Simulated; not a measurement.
# Mg: relaxed-ion elastic tensor

Theory: DFT r2SCAN, scalar-relativistic, plane waves, PAW. Cutoff 500 eV, 16×16×16 k-points (Γ-centred), Fermi-Dirac smearing of 0.15 eV. No spin polarisation.

Relaxed structure:
```
CELL_PARAMETERS angstrom
-1.77962 1.77962 1.78044
1.77962 -1.77962 1.78044
1.77962 1.77962 -1.78044
ATOMIC_POSITIONS crystal
Mg 0.00000 0.00000 0.00000
```

In a metal, frequencies and elastic constants depend on the k mesh and the smearing, soft modes and shear constants most.

Problem. Give the relaxed-ion elastic constants (GPa, Voigt order xx yy zz yz xz xy, on the axes of the cell above).

Solution.
```
42.2 36.8 36.8  0.0  0.0  0.0
36.8 42.2 36.8  0.0  0.0  0.0
36.8 36.8 42.2  0.0  0.0  0.0
 0.0  0.0  0.0 34.6  0.0  0.0
 0.0  0.0  0.0  0.0 34.6  0.0
 0.0  0.0  0.0  0.0  0.0 34.5
```

Problem. Is the crystal stable against homogeneous strain?

Solution. Too close to call: the least eigenvalue is 5.4 GPa, within what the k mesh leaves open in a metal.

This bcc form isn't the element's structure at ambient conditions.

Time and hardware: the r2SCAN elastic-constant run behind this took 2.6 min (wall time) on one thread (processor not recorded). The program was a development build.
